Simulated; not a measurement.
## Point defect: B interstitial in Te₂W

Method: DFT PBE+D3(BJ), scalar-relativistic, plane waves, PAW. Run with 420 eV cutoff, 2×2×2 k-mesh, Gaussian smearing of 0.01 eV, collinear spin in charge 0, +2 alone.

Host crystal, relaxed:

```xyz
6
Lattice="3.4999 0.0000 0.0000 -1.7499 3.0310 0.0000 0.0000 0.0000 13.7428" Properties=species:S:1:pos:R:3 pbc="T T T"
Te    0.0000    2.0207   12.1327
Te    1.7499    1.0103    1.6101
Te    1.7499    1.0103    5.2613
Te    0.0000    2.0207    8.4816
W     0.0000    2.0207    3.4357
W     1.7499    1.0103   10.3071
```

Supercell of 42 atoms, rows in host cell vectors: -1 -3 0; 3 2 0; 0 0 1. Atoms relax at the host's cell, keeping the symmetry that the supercell leaves at the site. The cell is small, so energies carry finite-size errors of tenths of an eV. The host's Kohn–Sham gap is 0.69 eV.

Spin-orbit coupling is left out, which matters for the bands and energies of heavy elements. Starting moments were lost in some runs.

Defect: B interstitial, charge +3.

Command:

```bash
dft run input.yaml --threads 4 --pin off --max-ram 10240MiB --backend cpu --events-out ev --progress --plain --runs-dir out
```

The input:

```yaml
crystal:
  lattice:
    - [1.749949204, -9.093002796, 0.0]
    - [6.999796816, 6.062001864, 0.0]
    - [0.0, 0.0, 13.7428122787]
  atoms:
    - { symbol: Te, position: [0.6666666667, 0.3333333333, 0.8844459082] }
    - { symbol: Te, position: [0.2344489087, 0.1869958778, 0.8839560425] }
    - { symbol: Te, position: [0.8130041222, 0.0474530309, 0.8839560425] }
    - { symbol: Te, position: [0.5226327098, 0.6184177042, 0.884240039] }
    - { symbol: Te, position: [0.0957849944, 0.4773672902, 0.884240039] }
    - { symbol: Te, position: [0.3815822958, 0.9042150056, 0.884240039] }
    - { symbol: Te, position: [0.9525469691, 0.7655510913, 0.8839560425] }
    - { symbol: Te, position: [0.9042150056, 0.5226327098, 0.115759961] }
    - { symbol: Te, position: [0.4773672902, 0.3815822958, 0.115759961] }
    - { symbol: Te, position: [0.0474530309, 0.2344489087, 0.1160439575] }
    - { symbol: Te, position: [0.7655510913, 0.8130041222, 0.1160439575] }
    - { symbol: Te, position: [0.3333333333, 0.6666666667, 0.1155540918] }
    - { symbol: Te, position: [0.6184177042, 0.0957849944, 0.115759961] }
    - { symbol: Te, position: [0.1869958778, 0.9525469691, 0.1160439575] }
    - { symbol: Te, position: [0.9046058429, 0.5233912269, 0.3830095575] }
    - { symbol: Te, position: [0.4766087731, 0.381214616, 0.3830095575] }
    - { symbol: Te, position: [0.0484251046, 0.2388474903, 0.3815295937] }
    - { symbol: Te, position: [0.7611525097, 0.8095776143, 0.3815295937] }
    - { symbol: Te, position: [0.3333333333, 0.6666666667, 0.3833230965] }
    - { symbol: Te, position: [0.618785384, 0.0953941571, 0.3830095575] }
    - { symbol: Te, position: [0.1904223857, 0.9515748954, 0.3815295937] }
    - { symbol: Te, position: [0.6666666667, 0.3333333333, 0.6166769035] }
    - { symbol: Te, position: [0.2388474903, 0.1904223857, 0.6184704063] }
    - { symbol: Te, position: [0.8095776143, 0.0484251046, 0.6184704063] }
    - { symbol: Te, position: [0.5233912269, 0.618785384, 0.6169904425] }
    - { symbol: Te, position: [0.0953941571, 0.4766087731, 0.6169904425] }
    - { symbol: Te, position: [0.381214616, 0.9046058429, 0.6169904425] }
    - { symbol: Te, position: [0.9515748954, 0.7611525097, 0.6184704063] }
    - { symbol: W, position: [0.6666666667, 0.3333333333, 0.2492276969] }
    - { symbol: W, position: [0.2404738823, 0.1917032444, 0.249229696] }
    - { symbol: W, position: [0.8082967556, 0.0487706378, 0.249229696] }
    - { symbol: W, position: [0.5207756383, 0.6167739572, 0.2494927967] }
    - { symbol: W, position: [0.0959983189, 0.4792243617, 0.2494927967] }
    - { symbol: W, position: [0.3832260428, 0.9040016811, 0.2494927967] }
    - { symbol: W, position: [0.9512293622, 0.7595261177, 0.249229696] }
    - { symbol: W, position: [0.9040016811, 0.5207756383, 0.7505072033] }
    - { symbol: W, position: [0.4792243617, 0.3832260428, 0.7505072033] }
    - { symbol: W, position: [0.0487706378, 0.2404738823, 0.750770304] }
    - { symbol: W, position: [0.7595261177, 0.8082967556, 0.750770304] }
    - { symbol: W, position: [0.3333333333, 0.6666666667, 0.7507723031] }
    - { symbol: W, position: [0.6167739572, 0.0959983189, 0.7505072033] }
    - { symbol: W, position: [0.1917032444, 0.9512293622, 0.750770304] }
    - { symbol: B, position: [0.0, 0.0, 0.0] }
  host:
    lattice:
      - [3.499898408, 0.0, 0.0]
      - [-1.749949204, 3.031000932, 0.0]
      - [0.0, 0.0, 13.7428122787]
    atoms:
      - { symbol: Te, position: [0.3333333333, 0.6666666667, 0.8828370351] }
      - { symbol: Te, position: [0.6666666667, 0.3333333333, 0.1171629649] }
      - { symbol: Te, position: [0.6666666667, 0.3333333333, 0.3828370351] }
      - { symbol: Te, position: [0.3333333333, 0.6666666667, 0.6171629649] }
      - { symbol: W, position: [0.3333333333, 0.6666666667, 0.25] }
      - { symbol: W, position: [0.6666666667, 0.3333333333, 0.75] }
total_charge: 3
basis:
  ecutwfc: 420
  xc_grid: 2
kpoints:
  mp_grid: { grid: [2, 2, 2], shift: [0.0, 0.0, 0.0] }
hamiltonian:
  xc: pbe
  dispersion: d3bj
scf:
  occupations: { method: gaussian, width: 0.01 }
output:
  forces: true
  stress: false
  eigenvalues: true
  charged_corrections:
    defect_position: [0.0, 0.0, 0.0]
    epsilon: [[20.4108, 0.0, 0.0], [0.0, 20.4108, 0.0], [0.0, 0.0, 11.9836]]
  write_density: true
  write_potential: true
  elf: true
  volumetric_format: npy
relax:
  adjacent_minimum: "off"
  f_tol: 0.025
  max_steps: 45
```

From the output:

```
Warning: RAYON_NUM_THREADS=4 ignored (pool sized by the plan → 4); use --threads N
Crystal: 43 atoms, lattice volume = 1020.505 Å³
Basis set: ecut = 420 eV, 19977 PW (Γ), exchange–correlation on 128×128×192 points (8 copies of the dense FFT grid, shifted against one another)
Bands: 387, of which v1, the nominal top of the filled ones, is band 322 counted from 1 (321 counted from 0)
Symmetry: 6 space group operations
Space group: P-3 (ITA 147), of the structure as read, at distance tolerance 1.0e-4 Å
k-points: 4 of 8
relax step   1: F+E_penalty+E_count = -341044.29444686 eV  Δ(F+E_penalty+E_count) = +0.000e0 eV  max|allowed force component| = 1.067e-1 eV/Å  Δτ_max = 0.0000 Å
relax step   2: F+E_penalty+E_count = -341044.25641998 eV  Δ(F+E_penalty+E_count) = +3.803e-2 eV  max|allowed force component| = 3.372e-1 eV/Å  Δτ_max = 0.0425 Å
relax step   3: F+E_penalty+E_count = -341044.30449993 eV  Δ(F+E_penalty+E_count) = -1.005e-2 eV  max|allowed force component| = 3.483e-2 eV/Å  Δτ_max = 0.0204 Å
relax step   4: F+E_penalty+E_count = -341044.30491999 eV  Δ(F+E_penalty+E_count) = -4.201e-4 eV  max|allowed force component| = 3.955e-2 eV/Å  Δτ_max = 0.0079 Å
relax step   5: F+E_penalty+E_count = -341044.30512751 eV  Δ(F+E_penalty+E_count) = -2.075e-4 eV  max|allowed force component| = 3.012e-2 eV/Å  Δτ_max = 0.0097 Å
relax step   6: F+E_penalty+E_count = -341044.30542067 eV  Δ(F+E_penalty+E_count) = -2.932e-4 eV  max|allowed force component| = 2.529e-2 eV/Å  Δτ_max = 0.0094 Å
relax step   7: F+E_penalty+E_count = -341044.30574866 eV  Δ(F+E_penalty+E_count) = -3.280e-4 eV  max|allowed force component| = 1.086e-3 eV/Å  Δτ_max = 0.0040 Å
SCF converged after 7 iterations
Free energy (F): -341044.305749 eV
E sigma→0 (E₀):  -341044.305745 eV
Fermi energy:    13.487579 eV
```

The relaxation gained 0.01 eV in 7 steps. The run took 4.2 min on 4 threads of Intel(R) Xeon(R) Platinum 8488C (Sapphire Rapids) (shared host), peak memory 6.4 GiB.